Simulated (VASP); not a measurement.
# ZnGeP2 (I-42d) in VASP: single point with LDA

Aim: the single point of ZnGeP2 with LDA.

All numbers are computed with VASP 6.6.1; they aren't measurements. Logs are shortened: lines on timing, memory, paths and dates and some standing lists are left out, and cuts for length are marked.

## (1) The cell of the first run

The structure is tetragonal, space group I-42d (No. 122). Conventional cell: a = 5.460 Å, b = 5.460 Å, c = 10.760 Å, α = 90.00°, β = 90.00°, γ = 90.00°. Within 3.2 Å of Zn (site symmetry -4) lie 4 P at 2.40 Å. Within 3.1 Å of Ge (site symmetry -4) lie 4 P at 2.31 Å. Within 3.1 Å of P (site symmetry 2) lie 2 Ge at 2.31 Å and 2 Zn at 2.40 Å.

## (2) Single point, LDA

Input file INCAR:

```
  PREC = Accurate
  ENCUT = 500
  EDIFF = 1E-6
  ISMEAR = 0
  SIGMA = 0.01
  LREAL = F
  LASPH = T
  NELM = 120
  ALGO = Normal
  ISIF = 2
  LWAVE = F
  LCHARG = T
  LELF = T
  LVHAR = T
  NBANDS = 46
  GGA_COMPAT = F
  LUSENCCL = F
```

Input file KPOINTS:

```
regular mesh
0
Gamma
  2 2 2
```

Input file POSCAR:

```
ZnGeP2
1.0
   -2.7300000000      2.7300000000      5.3800000000
    2.7300000000     -2.7300000000      5.3800000000
    2.7300000000      2.7300000000     -5.3800000000
Zn Ge P
2 2 4
Direct
    0.0000000000      0.0000000000      0.0000000000
    0.7500000000      0.2500000000      0.5000000000
    0.5000000000      0.5000000000      0.0000000000
    0.2500000000      0.7500000000      0.5000000000
    0.3750000000      0.3890000000      0.5140000000
    0.6110000000      0.1250000000      0.9860000000
    0.8750000000      0.8610000000      0.4860000000
    0.1390000000      0.6250000000      0.0140000000
```

Potentials or basis: VASP PAW LDA potentials, release 64 (Zn, Ge_d, P).

Run with:

```sh
$ cat potpaw_LDA.64/Zn/POTCAR potpaw_LDA.64/Ge_d/POTCAR potpaw_LDA.64/P/POTCAR > POTCAR
$ mpirun -np 1 vasp_std > vasp.out
```

OUTCAR:

```text
PREC = Accurate
   ENCUT = 500
   EDIFF = 1E-6
   ISMEAR = 0
   LREAL = F
   LASPH = T
   NELM = 120
   ISIF = 2

 ion  position               nearest neighbor table
   1  0.000  0.000  0.000-   7 2.40   6 2.40   8 2.40   5 2.40
   2  0.750  0.250  0.500-   6 2.40   5 2.40   7 2.40   8 2.40
   3  0.500  0.500  0.000-   5 2.31   6 2.31   7 2.31   8 2.31
   4  0.250  0.750  0.500-   5 2.31   6 2.31   7 2.31   8 2.31
   5  0.375  0.389  0.514-   3 2.31   4 2.31   2 2.40   1 2.40
   6  0.611  0.125  0.986-   3 2.31   4 2.31   2 2.40   1 2.40
   7  0.875  0.861  0.486-   3 2.31   4 2.31   1 2.40   2 2.40
   8  0.139  0.625  0.014-   3 2.31   4 2.31   1 2.40   2 2.40

  LATTYP: Found a body centered tetragonal cell.
 ALAT       =     5.4600000000
 C/A-ratio  =     1.9706959707

  Lattice vectors:

 A1 = (  -2.7300000000,   2.7300000000,   5.3800000000)
 A2 = (   2.7300000000,  -2.7300000000,   5.3800000000)
 A3 = (   2.7300000000,   2.7300000000,  -5.3800000000)

Analysis of symmetry for initial positions (statically):
=====================================================================
 Subroutine PRICEL returns:
 Original cell was already a primitive cell.

 Routine SETGRP: Setting up the symmetry group for a
 body centered tetragonal supercell.

 Subroutine GETGRP returns: Found  8 space group operations
 (whereof  4 operations were pure point group operations)
 out of a pool of 16 trial point group operations.

The static configuration has the point symmetry S_4 .
 The point group associated with its full space group is D_2d.

Analysis of symmetry for dynamics (positions and initial velocities):
=====================================================================
 Subroutine PRICEL returns:
 Original cell was already a primitive cell.

 Routine SETGRP: Setting up the symmetry group for a
 body centered tetragonal supercell.

 Subroutine GETGRP returns: Found  8 space group operations
 (whereof  4 operations were pure point group operations)
 out of a pool of 16 trial point group operations.

The dynamic configuration has the point symmetry S_4 .
 The point group associated with its full space group is D_2d.

 Subroutine INISYM returns: Found  8 space group operations
 (whereof  4 operations are pure point group operations),
 and found     1 'primitive' translations

----------------------------------------------------------------------------------------

                                     Primitive cell

  volume of cell :     160.3864

  direct lattice vectors                    reciprocal lattice vectors
    -2.730000000  2.730000000  5.380000000     0.000000000  0.183150183  0.092936803
     2.730000000 -2.730000000  5.380000000     0.183150183  0.000000000  0.092936803
     2.730000000  2.730000000 -5.380000000     0.183150183  0.183150183  0.000000000

  length of vectors
     6.621948354  6.621948354  6.621948354     0.205380717  0.205380717  0.259013473

  position of ions in fractional coordinates (direct lattice)
     0.000000000  0.000000000  0.000000000
     0.750000000  0.250000000  0.500000000
     0.500000000  0.500000000  0.000000000
     0.250000000  0.750000000  0.500000000
     0.375000000  0.389000000  0.514000000
     0.611000000  0.125000000  0.986000000
     0.875000000  0.861000000  0.486000000
     0.139000000  0.625000000  0.014000000

  ion indices of the primitive-cell ions
   primitive index   ion index
                 1           1
                 2           2
                 3           3
                 4           4
                 5           5
                 6           6
                 7           7
                 8           8

----------------------------------------------------------------------------------------

 KPOINTS: regular mesh

Automatic generation of k-mesh.
 Grid dimensions read from file:
 generate k-points for:    2    2    2

 Generating k-lattice:

  Cartesian coordinates                     Fractional coordinates (reciprocal lattice)
     0.000000000  0.091575092  0.046468401     0.500000000  0.000000000  0.000000000
     0.091575092  0.000000000  0.046468401     0.000000000  0.500000000  0.000000000
     0.091575092  0.091575092  0.000000000     0.000000000  0.000000000  0.500000000

  Length of vectors
     0.102690359  0.102690359  0.129506736

  Shift w.r.t. Gamma in fractional coordinates (k-lattice)
     0.000000000  0.000000000  0.000000000

 Subroutine IBZKPT returns following result:
 ===========================================

 Found      4 irreducible k-points:

 Following reciprocal coordinates:
            Coordinates               Weight
  0.000000  0.000000  0.000000      1.000000
  0.500000  0.000000  0.000000      4.000000
  0.500000  0.500000  0.000000      2.000000
  0.500000  0.500000  0.500000      1.000000
   k-points           NKPTS =      4   k-points in BZ     NKDIM =      4   number of bands    NBANDS=     46
   number of dos      NEDOS =    301   number of ions     NIONS =      8
   total plane-waves  NPLWV = 110592
   dimension x,y,z NGX =    48 NGY =   48 NGZ =   48
   dimension x,y,z NGXF=    96 NGYF=   96 NGZF=   96
   ions per type =               2   2   4
   NGX,Y,Z   is equivalent  to a cutoff of  12.05, 12.05, 12.05 a.u.
   NGXF,Y,Z  is equivalent  to a cutoff of  24.10, 24.10, 24.10 a.u.
 SYSTEM =  unknown system
   PREC   = accura    normal or accurate (medium, high low for compatibility)
   ISTART =      0    job   : 0-new  1-cont  2-samecut
   ICHARG =      2    charge: 1-file 2-atom 10-const
   ISPIN  =      1    spin polarized calculation?
   LNONCOLLINEAR =      F non collinear calculations
   LSORBIT =      F    spin-orbit coupling
   LASPH  =      T    aspherical Exc in radial PAW
   ENCUT  =  500.0 eV  36.75 Ry    6.06 a.u.  12.07 12.07 12.07*2*pi/ulx,y,z
   NELM   =    120;   NELMIN=  2; NELMDL= -5     # of ELM steps
   EDIFF  = 0.1E-05   stopping-criterion for ELM
   LREAL  =      F    real-space projection
   EDIFFG = 0.1E-04   stopping-criterion for IOM
   NSW    =      0    number of steps for IOM
   IBRION =     -1    ionic relax: 0-MD 1-quasi-New 2-CG
   NFREE  =      0    steps in history (QN), initial steepest desc. (CG)
   ISIF   =      2    stress and relaxation
   ISYM   =      2    0-nonsym 1-usesym 2-fastsym
   POTIM  = 0.5000    time-step for ionic-motion
   TEBEG  =    0.0;   TEEND  =   0.0 temperature during run
   PSTRESS=    0.0 pullay stress
   NELECT =      72.0000    total number of electrons
   NUPDOWN=      -1.0000    fix difference up-down
   EMIN   =  10.00;   EMAX   =-10.00  energy-range for DOS
   EFERMI =   0.00;   METHOD = LEGACY
   ISMEAR =     0;   SIGMA  =   0.01  broadening in eV -4-tet -1-fermi 0-gaus
   EFERMI_NEDOS =   21; number of points for ismear=-14 and -15
   IALGO  =     38    algorithm
   IMIX   =      4    mixing-type and parameters
     AMIX     =   0.40;   BMIX     =  1.00
     AMIX_MAG =   1.60;   BMIX_MAG =  1.00
  volume/ion in A,a.u.               =      20.05       135.29
  Fermi-wavevector in a.u.,A,eV,Ry     =   1.253516  2.368801 21.378859  1.571302
  Thomas-Fermi vector in A             =   2.387365
   LORBIT       =      0    0 simple, 1 ext, 2 COOP (PROOUT), +10 PAW based schemes
   GGA     = CA    functional components
   LHFCALC =     F    Hartree Fock is set to
   AEXX    =    0.0000 exact exchange contribution
   IVDW    =     0    specifies the selected vdW correction
   LEPSILON=     F    determine dielectric tensor
   LRPA    =     F    only Hartree local field effects (RPA)
 non-spin polarized calculation
 Gauss-broadening in eV      SIGMA  =   0.01
  energy-cutoff  :      500.00
  volume of cell :      160.39
 maximum number of plane-waves:      4082
   NGX = 25   NGY = 25   NGZ = 25

 number of electron      71.9999965 magnetization

 Free energy of the ion-electron system (eV)
  ---------------------------------------------------
  ext. energy  EPLUGINS =         0.00000000
  ---------------------------------------------------
  free energy    TOTEN  =       -39.39715146 eV

  energy without entropy =      -39.39715146  energy(sigma->0) =      -39.39715146

 E-fermi :   4.2152     XC(G=0): -10.1426

 val. band max:        4.0977494976   @ k =   0.0000   0.0000   0.0000
 cond. band min:       5.3441436532   @ k =   0.5000   0.5000   0.0000
 fundamental gap:      1.2463941556
 Fermi energy:         4.2152169518

 k-point     1 :       0.0000    0.0000    0.0000
  band No.  band energies     occupation
      1     -20.8642      2.00000
      2     -20.8641      2.00000
      3     -20.8641      2.00000
      4     -20.8581      2.00000
      5     -20.8532      2.00000
      6     -20.8532      2.00000
[... 38 lines left out ...]
     45       8.8025      0.00000
     46       8.9379      0.00000

 k-point     2 :       0.5000    0.0000    0.0000
  band No.  band energies     occupation
      1     -20.8652      2.00000
      2     -20.8637      2.00000
      3     -20.8617      2.00000
      4     -20.8575      2.00000
      5     -20.8572      2.00000
      6     -20.8522      2.00000
[... 38 lines left out ...]
     45       9.4546      0.00000
     46       9.5307      0.00000

 k-point     3 :       0.5000    0.5000    0.0000
  band No.  band energies     occupation
      1     -20.8637      2.00000
      2     -20.8637      2.00000
      3     -20.8589      2.00000
      4     -20.8589      2.00000
      5     -20.8565      2.00000
      6     -20.8565      2.00000
[... 38 lines left out ...]
     45       9.6592      0.00000
     46       9.6593      0.00000

 k-point     4 :       0.5000    0.5000    0.5000
  band No.  band energies     occupation
      1     -20.8658      2.00000
      2     -20.8658      2.00000
      3     -20.8612      2.00000
      4     -20.8612      2.00000
      5     -20.8514      2.00000
      6     -20.8514      2.00000
[... 38 lines left out ...]
     45      10.4074      0.00000
     46      10.4236      0.00000

------------------------ aborting loop because EDIFF is reached ----------------------------------------

  FORCE on cell =-STRESS in cart. coord.  units (eV):
  Direction    XX          YY          ZZ          XY          YZ          ZX
  --------------------------------------------------------------------------------------
  -------------------------------------------------------------------------------------
  Total       -2.5493756     -2.5493756     -3.7279527      0.0000000      0.0000000      0.0000000
  in kB      -25.4669447    -25.4669447    -37.2403207      0.0000000      0.0000000      0.0000000
  external PRESSURE =     -29.3914033 kB  Pullay stress =       0.0000000 kB

 VOLUME and BASIS-vectors are now :
 -----------------------------------------------------------------------------
  energy-cutoff  :      500.00
  volume of cell :      160.39
      direct lattice vectors                 reciprocal lattice vectors
    -2.730000000  2.730000000  5.380000000     0.000000000  0.183150183  0.092936803
     2.730000000 -2.730000000  5.380000000     0.183150183  0.000000000  0.092936803
     2.730000000  2.730000000 -5.380000000     0.183150183  0.183150183  0.000000000

 POSITION                                       TOTAL-FORCE (eV/Angst)
 -----------------------------------------------------------------------------------
      0.00000      0.00000      0.00000        -0.000000      0.000000     -0.000000
      0.00000      2.73000      2.69000        -0.000000      0.000000     -0.000000
      0.00000      0.00000      5.38000        -0.000000     -0.000000      0.000000
      2.73000      0.00000      2.69000        -0.000000      0.000000     -0.000000
      1.44144      1.36500      1.34500        -0.679998      0.000000     -0.000000
      1.36500      4.01856     -1.34500        -0.000000      0.679998     -0.000000
      1.28856      1.36500      6.72500         0.679998     -0.000000     -0.000000
      1.36500     -1.28856      4.03500        -0.000000     -0.679998     -0.000000
 -----------------------------------------------------------------------------------
    total drift:                                0.000008      0.000008      0.000007

  FREE ENERGIE OF THE ION-ELECTRON SYSTEM (eV)
  ---------------------------------------------------
  free  energy   TOTEN  =       -39.3971514621 eV

  energy  without entropy=      -39.3971514621  energy(sigma->0) =      -39.39715146
```

Run time: 25 s. Hardware: 1 × NVIDIA H100 80GB with 1 thread of AMD EPYC 7R13 (Zen 3), shared host; peak memory 1.3 GiB.

What came out:

| Quantity | Value |
| --- | --- |
| Free energy | -39.3972 eV |
| Pressure | -2.9 GPa |
| Largest force | 0.680 eV/Å |
| Band gap on the k mesh | 1.25 eV (least direct gap 1.32 eV) |

Forces in eV/Å, atoms in the order of the input:
```
Zn   0.000  0.000  0.000
Zn   0.000  0.000  0.000
Ge   0.000  0.000  0.000
Ge   0.000  0.000  0.000
P   -0.680  0.000  0.000
P    0.000  0.680  0.000
P    0.680  0.000  0.000
P    0.000 -0.680  0.000
```

Levels at points of the mesh, in eV from the valence-band top:
```tsv
k point	band 32	band 33	band 34	band 35	band 36	band 37	band 38	band 39	band 40	band 41
(0.00, 0.00, 0.00)	-2.41	-2.41	-0.06	-0.06	0.00	1.32	1.35	1.69	3.13	3.13
(0.50, 0.00, 0.00)	-2.79	-2.34	-1.80	-1.55	-0.89	2.36	2.50	2.81	3.89	4.10
(0.50, 0.50, 0.00)	-1.84	-1.11	-1.11	-0.68	-0.68	1.25	1.25	3.00	3.00	4.00
(0.50, 0.50, 0.50)	-2.42	-1.90	-1.90	-1.21	-1.21	1.33	1.33	1.47	1.47	2.42
```

Caveat: the k points lie up to 0.65 Å⁻¹ apart. LDA gaps usually lie below the measured ones, often by a third to a half.
